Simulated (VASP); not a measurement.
Runs of VASP 6.6.1 on Ga2AsP. Symmetry: R3m, No. 160, trigonal system. The conventional cell has a = 3.930 Å, b = 3.930 Å, c = 19.252 Å, α = 90.00°, β = 90.00°, γ = 120.00°. As (site symmetry 3m) is surrounded by 4 Ga at 2.42 to 2.45 Å. Ga (site symmetry 3m) is surrounded by 1 P at 2.36 Å and 3 As at 2.42 Å. Around Ga (site symmetry 3m) lie 3 P at 2.39 Å and 1 As at 2.45 Å. Around P (site symmetry 3m) lie 4 Ga at 2.36 to 2.39 Å. The cell comes from a database or a generator and needn't be the stable form of this composition.

| task | level | potentials or basis | cell | k mesh | cutoff (eV) | smearing | ladder | GW scheme | GW iterations | cutoff of the response function | frequency points | mesh quality | gap on the mesh (eV) | pressure (GPa) | V0 of scaled cells (Å³/atom) | B0 (GPa) | largest force (eV/Å) |
| --- | --- | --- | --- | --- | --- | --- | --- | --- | --- | --- | --- | --- | --- | --- | --- | --- | --- |
| single point | PBEsol | VASP PAW PBE potentials, release 64 (As, Ga_d, P) | R3m, 21.46 Å³/atom | 14 × 14 × 14 | 900 | gaussian 0.05 eV | - | - | - | - | - | not flagged | 0.93 | -0.3 | - | - | 0.03 |
| equation of state | LDA | VASP PAW LDA potentials, release 64 (As, Ga_d, P) | R3m, 20.82 Å³/atom | 8 × 8 × 8 | 520 | gaussian 0.02 eV | gaps | - | - | - | - | not flagged | - | - | 20.82 | 82 | - |
| equation of state | PBE | VASP PAW PBE potentials, release 64 (As, Ga_d, P) | R3m, 21.46 Å³/atom | 8 × 8 × 8 | 520 | fermi-dirac 0.05 eV | - | - | - | - | - | not flagged | - | - | (b) | 68 | - |
| single point | PBEsol | VASP PAW PBE potentials, release 64 (As, Ga_d, P) | R3m, 21.46 Å³/atom | 7 × 7 × 7 | 900 | gaussian 0.02 eV | - | - | - | - | - | not flagged | 0.93 | -0.3 | - | - | 0.03 |
| relaxation of cell and atoms | LDA | VASP PAW LDA potentials, release 64 (As, Ga_d, P) | relaxed | 8 × 8 × 8 | 600 | gaussian 0.02 eV | gaps | - | - | - | - | not flagged | (a) | 0.0 | - | - | - |
| single point | PBE | VASP PAW PBE potentials, release 64 (As, Ga_d, P) | R3m, 21.46 Å³/atom | 8 × 8 × 8 | 520 | fermi-dirac 0.05 eV | - | - | - | - | - | not flagged | 0.99 | 2.7 | - | - | 0.05 |

Alike in all rows: no spin polarisation.

**Question.** Fill in the values left out.

**Answer.** (a) 1.03; (b) 22.28.

Caveats: the PAW data sets were made with another functional, which shifts forces and pressure a little (some runs); the cell was scaled at fixed shape and fractional positions, which overstates the stiffness of a crystal with free parameters, most of all of layers and chains (some runs); an odd mesh through Γ misses points on the zone boundary, where band edges often lie (some runs).

A k mesh can miss the band edges, and the runs leave out spin-orbit coupling on As, Ga.

Wall time of the runs with 4 atoms in the input: PBE single point, 6 min on one MPI rank; LDA equation of state, 8.6 min on 2 MPI ranks; LDA cell relaxation, 9.8 min on 2 MPI ranks; PBEsol single point (2 runs), 34 to 38 min each on one MPI rank; PBE equation of state, 45 min on one MPI rank. They ran on various AMD EPYC and Intel Xeon processors. Launch command of the longest: `mpirun -np 1 vasp_std > vasp.out`. The times give a sense of scale, and aren't a controlled comparison. The hosts were shared, so the times are rough.
